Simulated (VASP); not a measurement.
# Ni3Sn (Fm-3m) in VASP: a series of runs

Runs on Ni3Sn. Level: PBE. Tasks: single point, relaxation of cell and atoms.

Program: VASP 6.6.1. These are calculated values, not measurements. Logs are shortened: lines on timing, memory, paths and dates and some standing lists are left out, and cuts for length are marked.

**1. The crystal as given**

It takes space group Fm-3m (No. 225, cubic). The conventional cell has a = 5.938 Å, b = 5.938 Å, c = 5.938 Å, α = 90.00°, β = 90.00°, γ = 90.00°. Around Ni (site symmetry m-3m) lie 8 Ni at 2.57 Å. Ni (site symmetry -43m) has 4 Ni at 2.57 Å and 4 Sn at 2.57 Å as nearest neighbours. Sn (site symmetry m-3m) is surrounded by 8 Ni at 2.57 Å.

**2. Single point, PBE**

Input file INCAR:

```
SYSTEM = Ni3Sn
  PREC = Accurate
  ENCUT = 520
  EDIFF = 1E-6
  ISMEAR = 0
  SIGMA = 0.1
  LREAL = .FALSE.
  LASPH = .TRUE.
  NELM = 100
  ALGO = Normal
  ISIF = 2
  LWAVE = .FALSE.
  LCHARG = .FALSE.
  GGA = PE
  NBANDS = 30
```

Input file KPOINTS:

```
regular mesh
0
G
  12 12 12
  0 0 0
```

Input file POSCAR:

```
Ni3Sn
1.0
    0.0000000000      2.9689696270      2.9689696270
    2.9689696270      0.0000000000      2.9689696270
    2.9689696270      2.9689696270      0.0000000000
Ni Sn
3 1
Direct
    0.5000000000      0.5000000000      0.5000000000
    0.2500000000      0.2500000000      0.2500000000
    0.7500000000      0.7500000000      0.7500000000
    0.0000000000      0.0000000000      0.0000000000
```

Potentials or basis: VASP PAW PBE potentials, release 64 (Ni, Sn_d).

The run is started by

```console
> cat potpaw_PBE.64/Ni/POTCAR potpaw_PBE.64/Sn_d/POTCAR > POTCAR
> mpirun -np 1 vasp_std > vasp.out
```

OUTCAR:

```text
SYSTEM = Ni3Sn
   PREC = Accurate
   ENCUT = 520
   EDIFF = 1E-6
   ISMEAR = 0
   LREAL = .FALSE.
   LASPH = .TRUE.
   NELM = 100
   ISIF = 2
   GGA = PE

 ion  position               nearest neighbor table
   1  0.500  0.500  0.500-   2 2.57   2 2.57   2 2.57   2 2.57   3 2.57   3 2.57   3 2.57   3 2.57
                             4 2.97   4 2.97   4 2.97   4 2.97   4 2.97   4 2.97
   2  0.250  0.250  0.250-   4 2.57   4 2.57   4 2.57   1 2.57   4 2.57   1 2.57   1 2.57   1 2.57
                             3 2.97   3 2.97   3 2.97   3 2.97   3 2.97   3 2.97
   3  0.750  0.750  0.750-   1 2.57   1 2.57   1 2.57   1 2.57   4 2.57   4 2.57   4 2.57   4 2.57
                             2 2.97   2 2.97   2 2.97   2 2.97   2 2.97   2 2.97
   4  0.000  0.000  0.000-   3 2.57   3 2.57   3 2.57   2 2.57   3 2.57   2 2.57   2 2.57   2 2.57
                             1 2.97   1 2.97   1 2.97   1 2.97   1 2.97   1 2.97

  LATTYP: Found a face centered cubic cell.
 ALAT       =     5.9379392540

  Lattice vectors:

 A1 = (   0.0000000000,   2.9689696270,   2.9689696270)
 A2 = (   2.9689696270,   0.0000000000,   2.9689696270)
 A3 = (   2.9689696270,   2.9689696270,   0.0000000000)

Analysis of symmetry for initial positions (statically):
=====================================================================
 Subroutine PRICEL returns:
 Original cell was already a primitive cell.

 Routine SETGRP: Setting up the symmetry group for a
 face centered cubic supercell.

 Subroutine GETGRP returns: Found 48 space group operations
 (whereof 48 operations were pure point group operations)
 out of a pool of 48 trial point group operations.

The static configuration has the point symmetry O_h .

Analysis of symmetry for dynamics (positions and initial velocities):
=====================================================================
 Subroutine PRICEL returns:
 Original cell was already a primitive cell.

 Routine SETGRP: Setting up the symmetry group for a
 face centered cubic supercell.

 Subroutine GETGRP returns: Found 48 space group operations
 (whereof 48 operations were pure point group operations)
 out of a pool of 48 trial point group operations.

The dynamic configuration has the point symmetry O_h .

 Subroutine INISYM returns: Found 48 space group operations
 (whereof 48 operations are pure point group operations),
 and found     1 'primitive' translations

----------------------------------------------------------------------------------------

                                     Primitive cell

  volume of cell :      52.3416

  direct lattice vectors                    reciprocal lattice vectors
     0.000000000  2.968969627  2.968969627    -0.168408594  0.168408594  0.168408594
     2.968969627  0.000000000  2.968969627     0.168408594 -0.168408594  0.168408594
     2.968969627  2.968969627  0.000000000     0.168408594  0.168408594 -0.168408594

  length of vectors
     4.198757113  4.198757113  4.198757113     0.291692241  0.291692241  0.291692241

  position of ions in fractional coordinates (direct lattice)
     0.500000000  0.500000000  0.500000000
     0.250000000  0.250000000  0.250000000
     0.750000000  0.750000000  0.750000000
     0.000000000  0.000000000  0.000000000

  ion indices of the primitive-cell ions
   primitive index   ion index
                 1           1
                 2           2
                 3           3
                 4           4

----------------------------------------------------------------------------------------

 KPOINTS: regular mesh

Automatic generation of k-mesh.
 Grid dimensions read from file:
 generate k-points for:   12   12   12

 Generating k-lattice:

  Cartesian coordinates                     Fractional coordinates (reciprocal lattice)
    -0.014034049  0.014034049  0.014034049     0.083333333  0.000000000  0.000000000
     0.014034049 -0.014034049  0.014034049     0.000000000  0.083333333  0.000000000
     0.014034049  0.014034049 -0.014034049     0.000000000  0.000000000  0.083333333

  Length of vectors
     0.024307687  0.024307687  0.024307687

  Shift w.r.t. Gamma in fractional coordinates (k-lattice)
     0.000000000  0.000000000  0.000000000

 Subroutine IBZKPT returns following result:
 ===========================================

 Found     72 irreducible k-points:

 Following reciprocal coordinates:
            Coordinates               Weight
  0.000000  0.000000  0.000000      1.000000
  0.083333  0.000000  0.000000      8.000000
  0.166667  0.000000  0.000000      8.000000
  0.250000  0.000000  0.000000      8.000000
  0.333333  0.000000  0.000000      8.000000
  0.416667  0.000000  0.000000      8.000000
[... 16 lines left out ...]
  0.500000  0.166667  0.000000     24.000000
 -0.416667  0.166667  0.000000     24.000000
 [... further k-points ...]
   k-points           NKPTS =     72   k-points in BZ     NKDIM =     72   number of bands    NBANDS=     30
   number of dos      NEDOS =    301   number of ions     NIONS =      4
   total plane-waves  NPLWV =  32768
   dimension x,y,z NGX =    32 NGY =   32 NGZ =   32
   dimension x,y,z NGXF=    64 NGYF=   64 NGZF=   64
   ions per type =               3   1
   NGX,Y,Z   is equivalent  to a cutoff of  12.67, 12.67, 12.67 a.u.
   NGXF,Y,Z  is equivalent  to a cutoff of  25.34, 25.34, 25.34 a.u.
 SYSTEM =  Ni3Sn
   PREC   = accura    normal or accurate (medium, high low for compatibility)
   ISTART =      0    job   : 0-new  1-cont  2-samecut
   ICHARG =      2    charge: 1-file 2-atom 10-const
   ISPIN  =      1    spin polarized calculation?
   LNONCOLLINEAR =      F non collinear calculations
   LSORBIT =      F    spin-orbit coupling
   LASPH  =      T    aspherical Exc in radial PAW
   ENCUT  =  520.0 eV  38.22 Ry    6.18 a.u.   7.81  7.81  7.81*2*pi/ulx,y,z
   NELM   =    100;   NELMIN=  2; NELMDL= -5     # of ELM steps
   EDIFF  = 0.1E-05   stopping-criterion for ELM
   LREAL  =      F    real-space projection
   EDIFFG = 0.1E-04   stopping-criterion for IOM
   NSW    =      0    number of steps for IOM
   IBRION =     -1    ionic relax: 0-MD 1-quasi-New 2-CG
   NFREE  =      0    steps in history (QN), initial steepest desc. (CG)
   ISIF   =      2    stress and relaxation
   ISYM   =      2    0-nonsym 1-usesym 2-fastsym
   POTIM  = 0.5000    time-step for ionic-motion
   TEBEG  =    0.0;   TEEND  =   0.0 temperature during run
   PSTRESS=    0.0 pullay stress
   NELECT =      44.0000    total number of electrons
   NUPDOWN=      -1.0000    fix difference up-down
   EMIN   =  10.00;   EMAX   =-10.00  energy-range for DOS
   EFERMI =   0.00;   METHOD = LEGACY
   ISMEAR =     0;   SIGMA  =   0.10  broadening in eV -4-tet -1-fermi 0-gaus
   EFERMI_NEDOS =   21; number of points for ismear=-14 and -15
   IALGO  =     38    algorithm
   IMIX   =      4    mixing-type and parameters
     AMIX     =   0.40;   BMIX     =  1.00
     AMIX_MAG =   1.60;   BMIX_MAG =  1.00
  volume/ion in A,a.u.               =      13.09        88.30
  Fermi-wavevector in a.u.,A,eV,Ry     =   1.545053  2.919726 32.479663  2.387188
  Thomas-Fermi vector in A             =   2.650486
   LORBIT       =      0    0 simple, 1 ext, 2 COOP (PROOUT), +10 PAW based schemes
   GGA     = PE    functional components
   LHFCALC =     F    Hartree Fock is set to
   AEXX    =    0.0000 exact exchange contribution
   IVDW    =     0    specifies the selected vdW correction
   LEPSILON=     F    determine dielectric tensor
   LRPA    =     F    only Hartree local field effects (RPA)
 non-spin polarized calculation
 Gauss-broadening in eV      SIGMA  =   0.10
  energy-cutoff  :      520.00
  volume of cell :       52.34
 maximum number of plane-waves:      1424
   NGX = 15   NGY = 15   NGZ = 15

 number of electron      44.0000040 magnetization

 Free energy of the ion-electron system (eV)
  ---------------------------------------------------
  ext. energy  EPLUGINS =         0.00000000
  ---------------------------------------------------
  free energy    TOTEN  =       -20.81977324 eV

  energy without entropy =      -20.80718537  energy(sigma->0) =      -20.81347930

 E-fermi :  10.3394     XC(G=0): -12.7639

 val. band max:       10.3310871803   @ k =   0.4167   0.1667   0.0000
 cond. band min:      10.3766121899   @ k =  -0.2500   0.2500   0.0833
 fundamental gap:      0.0455250096
 Fermi energy:        10.3393996300

 k-point     1 :       0.0000    0.0000    0.0000
  band No.  band energies     occupation
      1     -10.9559      2.00000
      2     -10.9559      2.00000
      3     -10.9559      2.00000
      4     -10.8956      2.00000
      5     -10.8956      2.00000
      6      -0.7662      2.00000
[... 22 lines left out ...]
     29      16.9251      0.00000
     30      17.1919      0.00000

 k-point     2 :       0.0833    0.0000    0.0000
  band No.  band energies     occupation
      1     -10.9559      2.00000
      2     -10.9551      2.00000
      3     -10.9551      2.00000
      4     -10.8953      2.00000
      5     -10.8953      2.00000
      6      -0.6771      2.00000
[... 22 lines left out ...]
     29      17.0639      0.00000
     30      17.1853      0.00000

 k-point     3 :       0.1667    0.0000    0.0000
  band No.  band energies     occupation
      1     -10.9560      2.00000
      2     -10.9530      2.00000
      3     -10.9530      2.00000
      4     -10.8943      2.00000
      5     -10.8943      2.00000
      6      -0.4130      2.00000
[... 22 lines left out ...]
     29      17.1859      0.00000
     30      17.5240      0.00000

 k-point     4 :       0.2500    0.0000    0.0000
  band No.  band energies     occupation
      1     -10.9563      2.00000
      2     -10.9503      2.00000
      3     -10.9503      2.00000
      4     -10.8928      2.00000
      5     -10.8928      2.00000
      6       0.0147      2.00000
[... 616 lines left out ...]
     29      18.3955      0.00000
     30      21.7699      0.00000

 k-point    23 :       0.5000    0.1667    0.0000
  band No.  band energies     occupation
      1     -10.9570      2.00000
      2     -10.9460      2.00000
      3     -10.9419      2.00000
      4     -10.8939      2.00000
      5     -10.8868      2.00000
      6       1.5748      2.00000
[... 22 lines left out ...]
     29      18.4157      0.00000
     30      22.0999      0.00000

 k-point    24 :      -0.4167    0.1667    0.0000
  band No.  band energies     occupation
      1     -10.9548      2.00000
      2     -10.9473      2.00000
      3     -10.9426      2.00000
      4     -10.8921      2.00000
      5     -10.8882      2.00000
      6       1.6789      2.00000
[... 22 lines left out ...]
     29      19.9199      0.00000
     30      20.4990      0.00000

 [... further k-points ...]

------------------------ aborting loop because EDIFF is reached ----------------------------------------

  FORCE on cell =-STRESS in cart. coord.  units (eV):
  Direction    XX          YY          ZZ          XY          YZ          ZX
  --------------------------------------------------------------------------------------
  -------------------------------------------------------------------------------------
  Total        0.0498886      0.0498886      0.0498886      0.0000000      0.0000000      0.0000000
  in kB        1.5270894      1.5270894      1.5270894      0.0000000      0.0000000      0.0000000
  external PRESSURE =       1.5270894 kB  Pullay stress =       0.0000000 kB

 VOLUME and BASIS-vectors are now :
 -----------------------------------------------------------------------------
  energy-cutoff  :      520.00
  volume of cell :       52.34
      direct lattice vectors                 reciprocal lattice vectors
     0.000000000  2.968969627  2.968969627    -0.168408594  0.168408594  0.168408594
     2.968969627  0.000000000  2.968969627     0.168408594 -0.168408594  0.168408594
     2.968969627  2.968969627  0.000000000     0.168408594  0.168408594 -0.168408594

 POSITION                                       TOTAL-FORCE (eV/Angst)
 -----------------------------------------------------------------------------------
      2.96897      2.96897      2.96897         0.000000      0.000000      0.000000
      1.48448      1.48448      1.48448        -0.000000     -0.000000     -0.000000
      4.45345      4.45345      4.45345        -0.000000      0.000000      0.000000
      0.00000      0.00000      0.00000         0.000000      0.000000      0.000000
 -----------------------------------------------------------------------------------
    total drift:                                0.000000     -0.000000      0.000000

  FREE ENERGIE OF THE ION-ELECTRON SYSTEM (eV)
  ---------------------------------------------------
  free  energy   TOTEN  =       -20.8197732406 eV

  energy  without entropy=      -20.8071853663  energy(sigma->0) =      -20.81347930
```

Run time: 72 s. Hardware: 1 thread of AMD EPYC 9R45 (Zen 5), shared host; peak memory 0.21 GiB.

Results:

```
Free energy            : -20.8198 eV
Pressure               : 0.2 GPa
Band gap on the k mesh : none (metal or under the smearing width)
```

Levels at points of the mesh, in eV from the Fermi level:
```tsv
k point	band 18	band 19	band 20	band 21	band 22	band 23	band 24	band 25	band 26	band 27
(0.00, 0.00, 0.00)	-0.66	-0.66	-0.58	-0.58	3.44	4.03	4.03	4.03	5.14	5.14
(0.50, 0.00, 0.00)	-0.70	-0.70	-0.61	-0.61	-0.39	3.18	3.18	3.39	3.98	3.98
(0.50, 0.50, 0.00)	-1.12	-0.78	-0.69	-0.62	-0.40	-0.40	-0.38	2.80	3.57	11.64
```

(Continued in part 2 of 2.)
